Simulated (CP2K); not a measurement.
The system is Ga2AsP.

```
As Ga P
1.0
     3.93022    0.00000    0.00000
     1.96511    3.40367    0.00000
    -1.96511   -1.13456    6.41726
As Ga P
1 2 1
Cartesian
  3.9302 2.2691 4.0121
  1.9651 1.1346 3.1607
  0.0000 0.0000 0.0471
  1.9651 1.1346 0.8018
```

The cell comes from a database or a generator and needn't be the stable form of this composition.

Program: CP2K 2026.2. Alike in all runs: task band structure; no spin polarisation; cell as given; k mesh 8 × 8 × 8.

Task: Order these runs on this cell by their band gap on the k mesh, lowest first.
A. level PBEsol; potentials or basis POTENTIAL_UZH As GTH-PBE-q5, Ga GTH-PBE-q13, P GTH-PBE-q5; TZVP-MOLOPT-PBE-GTH basis; smearing fermi-dirac 0.1 eV; EPS_DEFAULT 1.0E-9; points a segment of the path (NPOINTS) 8; bands added on the path 2; CUTOFF of the grids 450 Ry
B. level r2SCAN; potentials or basis POTENTIAL_UZH As GTH-SCAN-q5, Ga GTH-SCAN-q13, P GTH-SCAN-q5; TZVP-MOLOPT-SCAN-GTH basis; smearing fermi-dirac 0.05 eV; EPS_DEFAULT 1.0E-10; points a segment of the path (NPOINTS) 8; bands added on the path 6; CUTOFF of the grids 675 Ry
C. level TB-mBJ; potentials or basis POTENTIAL_UZH As GTH-PBE-q5, Ga GTH-PBE-q13, P GTH-PBE-q5; TZVP-MOLOPT-PBE-GTH basis; smearing fermi-dirac 0.0259 eV; EPS_DEFAULT 1.0E-10; points a segment of the path (NPOINTS) 10; bands added on the path 6; CUTOFF of the grids 675 Ry

Result: A (0.86 eV), C (1.14 eV), B (1.34 eV).

Caveats: the basis of atomic orbitals isn't converged, which shifts pressures, moduli and gaps; this is a model potential without an energy functional, so only levels have meaning (some runs).

Wall times with 4 atoms in the input: PBEsol band structure, 38 s; r2SCAN band structure, 87 s; TB-mBJ band structure, 1.7 min. They ran on 4 MPI ranks of Arm Neoverse V1. Launch command: `OMP_NUM_THREADS=1 mpirun -n 4 cp2k.psmp -i ga2asp_bands.inp -o ga2asp_bands.out`. The times give a sense of scale, and aren't a controlled comparison. The hosts were shared, so the times are rough.
